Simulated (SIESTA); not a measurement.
## TiSe2 under changes of volume

One of the cells (21.671 Å³/atom); the others are scaled copies at fixed shape and fractional positions:

```
CELL_PARAMETERS angstrom
3.53600 0.00000 0.00000
-1.76800 3.06227 0.00000
0.00000 0.00000 6.00400
ATOMIC_POSITIONS crystal
Se 0.66667 0.33333 0.74480
Se 0.33333 0.66667 0.25520
Ti 0.00000 0.00000 0.00000
```

```yaml
Program: SIESTA 5.4.2
Functional: LDA
Potentials_or_basis: PseudoDojo 0.4 standard (LDA files)
Basis: DZP (energy shift 0.003 Ry; two zetas on semicore shells)
Grid_cutoff: 800 Ry
Energy_shift: 0.003 Ry
k_mesh: 9 × 9 × 5
Occupations: fermi-dirac, width 0.05 eV
Spin: no spin polarisation
```

| volume (Å³/atom) | energy over the lowest point (meV/atom) | pressure (GPa) | largest force (eV/Å) |
| --- | --- | --- | --- |
| 20.371 | ? | ? | ? |
| 20.804 | 0.33 | 1.1 | 0.381 |
| 21.237 | 0.00 | -0.8 | 0.156 |
| 21.671 | 4.78 | -2.6 | 0.055 |
| 22.104 | 14.16 | -4.2 | 0.250 |
| 22.538 | 27.63 | -5.7 | 0.433 |
| 22.971 | 44.83 | -6.9 | 0.605 |

Question: What does the run at 20.371 Å³/atom give?

Answer: Energy over the lowest point 6.32 meV/atom; pressure 3.3 GPa; largest force 0.628 eV/Å.

Worked out: A Birch-Murnaghan fit of order 3 (a polynomial in V^(-2/3)) to the other rows has its minimum at 21.04 Å³/atom with B0 = V·E''(V) = 96 GPa and B' = 4.2 at fixed shape and positions, which overstates the stiffness. It gives 6.32 meV/atom at 20.371 Å³/atom, against the run's 6.32, and -dE/dV = 3.3 GPa, against 3.3.

Energies are extrapolated to zero smearing.

Caveats: the basis of atomic orbitals isn't converged, which shifts pressures, moduli and gaps.

Run times: 7 timed runs behind this (LDA single point; inputs of 3 atoms) took 45 to 53 s of wall time each (median 48 s), on one thread of Intel Xeon 6975P-C (Granite Rapids). Launch command of the longest: `siesta TiSe2.fdf > TiSe2.out 2>&1`. The hosts were shared with other jobs.
